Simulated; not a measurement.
# In2Te3 (Imm2): reference runs

How does In2Te3 come out in PBEsol? The cell is run as given.

Program: an electronic-structure code. These are calculated values, not measurements. Logs are shortened: lines on timing, memory, paths and dates and some standing lists are left out, and cuts for length are marked.

**1. The crystal as given**

It takes space group Imm2 (No. 44, orthorhombic). Conventional cell: a = 4.474 Å, b = 13.414 Å, c = 6.449 Å, α = 90.00°, β = 90.00°, γ = 90.00°. Te (site symmetry m) is surrounded by 3 In at 2.86 to 2.89 Å. Te (site symmetry mm2) has 2 In at 2.76 Å as nearest neighbours. Around In (site symmetry m) lie 4 Te at 2.76 to 2.89 Å.

The cell is a database's computed one.

**2. Single point, PBEsol**

Contents of input.yaml:

```yaml
crystal:
  lattice:
    - [-2.2370915, 6.706784095, 3.2243583125]
    - [2.2370915, -6.706784095, 3.2243583125]
    - [2.2370915, 6.706784095, -3.2243583125]
  atoms:
    - { symbol: Te, position: [0.370984, 0.0234335, 0.3475505] }
    - { symbol: Te, position: [0.9731835, 0.9731835, 0.0] }
    - { symbol: Te, position: [0.675883, 0.0234335, 0.6524495] }
    - { symbol: In, position: [0.078747, 0.240054, 0.838693] }
    - { symbol: In, position: [0.401361, 0.240054, 0.161307] }
hamiltonian:
  xc: pbesol
  pseudopotentials: { kind: paw }
kpoints:
  mp_grid: { grid: [7, 7, 7] }
scf:
  occupations: { method: fermi_dirac, width: 0.05 }
output:
  forces: true
  stress: true
  eigenvalues: true
```

Potentials or basis: built-in PAW.

On the command line:

```bash
dft run input.yaml --threads 2 --pin off --max-ram 5632MiB --backend cpu --events-out ev --progress --plain --runs-dir out
```

Output:

```text
Warning: RAYON_NUM_THREADS=2 ignored (pool sized by the plan → 2); use --threads N
basis.fft_grid_basis auto: the FFT boxes are laid along the combinations [[1, 1, 0], [0, 1, 1], [0, 0, 1]] of the cell's own vectors, 6.449, 4.474 and 7.771 Å long. The dense box has 45×30×54 points. Along the cell's own vectors, as sized, it would have 54×54×54, 2.16 times as many. Of the 4 symmetry operations that the crystal satisfies within crystal.symmetry.tolerance (time reversal apart; of a slab, those that keep its plane) the dense box along the cell's own vectors carries 4, and the one as laid loses 3 of those. basis.fft_grid_basis: typed keeps the cell's own vectors: state it where this run's energies or levels are differenced outside the engine with another run's, or held beside a run that keeps those vectors.
Engine: dft, aarch64-unknown-linux-gnu
Pseudopotentials: kind: paw
Pseudopotential: Te, paw, valence charge 16, recommended cutoff 420 eV (normal), Te.paw
Pseudopotential: In, paw, valence charge 13, recommended cutoff 420 eV (normal), In.paw
Functional definition: PBEsol
  exchange = pbesol_x
  correlation = pbesol_c
Crystal: 5 atoms, lattice volume = 193.509 Å³
Basis set: ecut = 420 eV, 3759 PW (Γ), FFT grids on a1+a2, a2+a3, a3, exchange–correlation on 90×60×108 points (8 copies of the dense FFT grid, shifted against one another)
Bands: 45, of which v1, the nominal top of the filled ones, is band 37 counted from 1 (36 counted from 0)
Symmetry: 4 space group operations
Space group: Imm2 (ITA 44), of the structure as read, at distance tolerance 5.8e-5 Å
k-points: 64 of 343 (time reversal used)
Non-local potential: Te, projectors of the file, l = 0: 2, l = 1: 2, l = 2: 2, l = 3: 2
Non-local potential: In, projectors of the file, l = 0: 2, l = 1: 2, l = 2: 2, l = 3: 2
PAW form: soft (Blöchl's): semilocal exchange-correlation on the pseudo side does not see the compensation charge
PAW frozen core: Te, regenerated for the run's functional, and the local potential with it (the file was generated under x = pbe(κ = 0.804, μ = 0.2195149727645171), c = pbe(β = 0.06672455060314922))
PAW frozen core: In, regenerated for the run's functional, and the local potential with it (the file was generated under x = pbe(κ = 0.804, μ = 0.2195149727645171), c = pbe(β = 0.06672455060314922))
PAW one-centre angular grid: Te, 590 points (default); XC on 64 Gauss nodes
PAW one-centre angular grid: In, 590 points (default); XC on 64 Gauss nodes
Initial density: superposition of atomic densities (neutral atoms: chi_scale 0, normalization atom), corrected by the library's trained network
Initial wavefunctions: pseudopotential atomic-orbital guess
Functional: x = pbesol(κ = 0.804, μ = 0.12345679012345678), c = pbesol(β = 0.046)
SCF iter   1: F=—  HF=-31756.522254 eV  |F-HF|=—  |Δ(HF+E_count)|=         —  Δρ=2.39e-3  dr2=1.84e-2  ethr=1.77e-3  ⟨swp⟩=7.6  Hψ=11840  notcnv=0  defer=22
preconditioner: auto → Resta (q_TF=auto, 2.324 Å⁻¹)  ε∞=3.0  [insulator: Δε(μ)=0.364 eV  Ē_g=12.582 eV  σ=0.050 eV  W_gap=0.53  n_scr=38 (ndim 8)  ℏωp=17.7 eV  f_vac=0.099  D(μ)=0.09/eV (n_scr^D=0)  ε∞_Penn≈3.0]
SCF iter   2: F=—  HF=-31756.512471 eV  |F-HF|=—  |Δ(HF+E_count)|=   9.78e-3  Δρ=1.32e-3  dr2=3.65e-3  ethr=2.48e-5  ⟨swp⟩=2.0  Hψ=4940  notcnv=0  defer=82
SCF iter   3: F=—  HF=-31756.512108 eV  |F-HF|=—  |Δ(HF+E_count)|=   3.63e-4  Δρ=3.95e-4  dr2=3.44e-4  ethr=4.93e-6  ⟨swp⟩=2.0  Hψ=4498  notcnv=0  defer=31
automatic band count: iteration 3 solves 44 bands in place of 45: the levels show a gap, and the empty bands left out lie too high to hold charge; the band table lists the bands solved (type scf.n_extra_bands for more)
SCF iter   4: F=—  HF=-31756.512076 eV  |F-HF|=—  |Δ(HF+E_count)|=   3.19e-5  Δρ=1.62e-4  dr2=7.92e-5  ethr=4.64e-7  ⟨swp⟩=2.0  Hψ=4490  notcnv=0  defer=31
SCF iter   5: F=—  HF=-31756.512110 eV  |F-HF|=—  |Δ(HF+E_count)|=   3.41e-5  Δρ=5.24e-5  dr2=5.38e-6  ethr=1.07e-7  ⟨swp⟩=3.0  Hψ=5229  notcnv=0  defer=31
SCF iter   6: F=—  HF=-31756.512112 eV  |F-HF|=—  |Δ(HF+E_count)|=   1.58e-6  Δρ=1.59e-5  dr2=5.20e-7  ethr=7.27e-9  ⟨swp⟩=2.0  Hψ=5138  notcnv=0  defer=31
SCF iter   7: F=-31756.512112 eV  HF=-31756.512112 eV  |F-HF|=2.05e-8  |Δ(HF+E_count)|=   1.80e-7  Δρ=3.71e-6  dr2=4.43e-8  ethr=1.35e-10  ⟨swp⟩=9.9  Hψ=12200  notcnv=0
SCF 1 converged in 7 iterations: F = -31756.512112 eV  dr2 = 4.43e-8
SCF converged after 7 iterations
Free energy (F): -31756.512112 eV
Harris-Foulkes:  -31756.512112 eV  (|F-HF|=2.05e-8)
Internal energy: -31756.510964 eV  (E = F + TS)
E sigma→0 (E₀):  -31756.511538 eV
Entropy (-TS):   -0.001148 eV (-0.230 meV/atom)
Fermi energy:    6.302565 eV
--- Per-component energies (eV) ---
  E_band       = -1053.470729
  E_kinetic    = 1025.045677
  E_local      = -7393.521516  (includes V_loc(G=0)·N_el)
  E_nonlocal   = -186.096328
  E_hartree    = 3878.790229
  E_xc         = -793.896389
  E_vxc        = -508.077151  (∫ρ·V_xc dr)
  E_paw        = -21923.421526  (= ΣΔE_a)
  E_vpaw       = -1748.397814  (= ΣTr[D̂ρ^β])
  E_aug_tail   = -0.000522  (compensation charges beyond the density's cutoff)
  E_ewald      = -6365.006841
  E_core_change = 1.596251  (= ΣΔE_core)
  E_smearing   = -0.001148  (= −TS)
  E_closure    = 0.000000  (closes the sum)
  Σ components = -31756.512112   (vs F -31756.512112, Δ=0.00e0)
--- Forces (eV/Å), atoms counted from 1 ---
  atom   1  Te     0.00000000    -0.06346809    -0.04039063
  atom   2  Te     0.00000000     0.00000000     0.10313583
  atom   3  Te     0.00000000     0.06346809    -0.04039063
  atom   4  In     0.00000000     0.02802877    -0.01118982
  atom   5  In     0.00000000    -0.02802877    -0.01118982
  max |Σ_I F_I| component: 2.51e-5 eV/Å
--- Stress (GPa, compression-positive) ---
       -1.804020       0.000000       0.000000
        0.000000      -1.857523       0.000000
        0.000000       0.000000      -1.865737
  P = ⅓ Tr σ = -1.8424 GPa (-18.424 kbar)
--- Band table (eV; the first three rows and the last of 64) ---
  k-point 0: bands = ["-30.6481", "-30.6481", "-30.6479", "-30.6478", "-30.5860", "-30.5853", "-30.5749", "-30.5747", "-30.5576", "-30.5573", "-30.0657", "-30.0589", "-29.9004", "-29.8608", "-29.8268", "-8.7260", "-8.7258", "-8.6555", "-8.6531", "-8.6509", "-8.6348", "-8.5996", "-8.5959", "-8.5746", "-8.5744", "-5.6996", "-4.6937", "-4.0809", "0.1699", "1.6746", "2.4695", "2.9311", "3.9279", "4.4578", "5.4350", "5.4353", "6.1271", "6.2438", "7.8233", "8.9304", "9.6161", "9.6212", "9.7478", "11.0806"]
  k-point 1: bands = ["-30.6481", "-30.6480", "-30.6479", "-30.6478", "-30.5861", "-30.5853", "-30.5749", "-30.5748", "-30.5575", "-30.5572", "-30.0657", "-30.0589", "-29.9005", "-29.8608", "-29.8267", "-8.7291", "-8.7257", "-8.6654", "-8.6498", "-8.6475", "-8.6351", "-8.5991", "-8.5950", "-8.5773", "-8.5746", "-5.5895", "-4.6560", "-4.0802", "0.1731", "1.6003", "2.5928", "3.0545", "3.4878", "3.9285", "5.1775", "5.2293", "5.5863", "7.0634", "8.3310", "9.1384", "9.5163", "9.6235", "9.7921", "10.4700"]
  k-point 2: bands = ["-30.6480", "-30.6479", "-30.6478", "-30.6476", "-30.5861", "-30.5852", "-30.5750", "-30.5748", "-30.5575", "-30.5571", "-30.0657", "-30.0589", "-29.9005", "-29.8609", "-29.8264", "-8.7354", "-8.7298", "-8.6841", "-8.6444", "-8.6428", "-8.6307", "-8.5973", "-8.5939", "-8.5807", "-8.5763", "-5.2912", "-4.5849", "-4.1040", "0.1552", "1.2398", "2.8569", "2.9825", "3.3144", "3.5721", "4.5472", "4.7113", "5.1364", "7.5370", "8.0937", "8.6963", "9.0137", "9.9902", "10.3407", "10.7493"]
  k-point 63: bands = ["-30.6482", "-30.6479", "-30.6478", "-30.6478", "-30.5862", "-30.5852", "-30.5749", "-30.5748", "-30.5577", "-30.5571", "-30.0657", "-30.0589", "-29.9005", "-29.8608", "-29.8267", "-8.7380", "-8.7160", "-8.6796", "-8.6423", "-8.6393", "-8.6381", "-8.6034", "-8.5900", "-8.5817", "-8.5701", "-5.3267", "-4.9283", "-4.2238", "0.4505", "1.4607", "3.2264", "3.4759", "3.6730", "4.1279", "4.4146", "4.4280", "5.8189", "7.1467", "7.5511", "8.3780", "8.8262", "9.1157", "10.6081", "10.9746"]
```

Run time: 26 s. Hardware: 2 threads of Arm Neoverse V1, shared host; peak memory 0.67 GiB.

What came out:

| Quantity | Value |
| --- | --- |
| Free energy | -31756.5121 eV |
| Pressure | -1.8 GPa |
| Largest force | 0.103 eV/Å |
| Band gap on the k mesh | none (metal or under the smearing width) |

Forces on the atoms (eV/Å):
```
Te   0.000 -0.063 -0.040
Te   0.000  0.000  0.103
Te   0.000  0.063 -0.040
In   0.000  0.028 -0.011
In   0.000 -0.028 -0.011
```

Levels at points of the mesh, in eV from the Fermi level:
```csv
k point,band 33,band 34,band 35,band 36,band 37,band 38,band 39,band 40,band 41,band 42
"(0.00, 0.00, 0.00)",-2.37,-1.84,-0.87,-0.87,-0.18,-0.06,1.52,2.63,3.31,3.32
```

Caveat: the PAW data sets come from PBE, with cores solved anew for the run's functional, which leaves a small shift of forces and pressure.
